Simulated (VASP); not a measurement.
Write the native input for VASP 6.6.1 that does the following.

* Task: single point
* Functional: PBE
* Potentials or basis: VASP PAW PBE potentials, release 64 (Br, Cr_pv)
* Cutoff: 520 eV
* k mesh: 8 × 8 × 4
* Occupations: gaussian, width 0.011 eV
* Spin: collinear spin, ferromagnetic start
* Starting moments: [0.0, 0.0, 3.0] μB
* Further INCAR settings: ALGO = Normal; EDIFF = 1e-06

The structure of CrBr2 lies in POSCAR:

```
CrBr2
1.0
    3.7446690000     -1.8310550000      0.0000000000
    3.7446690000      1.8310550000      0.0000000000
   -0.7268470000      0.0000000000      6.4659460000
Br Cr
2 1
Direct
    0.3542260000      0.3542260000      0.7667720000
    0.6457740000      0.6457740000      0.2332280000
    0.0000000000      0.0000000000      0.0000000000
```

The cell is a database's computed one.

The input as run:

INCAR

```
SYSTEM = CrBr2
  PREC = Accurate
  ENCUT = 520
  EDIFF = 1E-6
  ISMEAR = 0
  SIGMA = 0.011
  LREAL = .False.
  LASPH = .True.
  NELM = 100
  ALGO = Normal
  ISIF = 2
  LWAVE = .False.
  LCHARG = .False.
  ISPIN = 2
  MAGMOM = 0 0 3
  LORBIT = 11
  LMAXMIX = 4
  GGA = PE
```

KPOINTS

```
Automatic mesh
0
Gamma
  8 8 4
  0 0 0
```

Potentials or basis: VASP PAW PBE potentials, release 64 (Br, Cr_pv).

Launch:

```bash
$ cat potpaw_PBE.64/Br/POTCAR potpaw_PBE.64/Cr_pv/POTCAR > POTCAR
$ mpirun -np 1 vasp_std > vasp.out
```

Results of the run:

```json
{
  "Pressure": "-0.2 GPa",
  "Largest force": "0.129 eV/Å",
  "Band gap on the k mesh": "0.49 eV, indirect (least direct gap 0.69 eV)",
  "Net moment": "4.00 μB per cell",
  "Site moments": "Br -0.02; Cr +3.69 μB",
  "Valence electrons inside the program's atomic spheres": "Br 4.88; Cr 10.48"
}
```

Caveat: this functional lacks dispersion, which binds the layers, so the pressure and a relaxed spacing across them are unreliable.

Wall time 100 s on 1 thread of Intel(R) Xeon(R) 6975P-C (Granite Rapids) (shared host), peak memory 0.38 GiB.
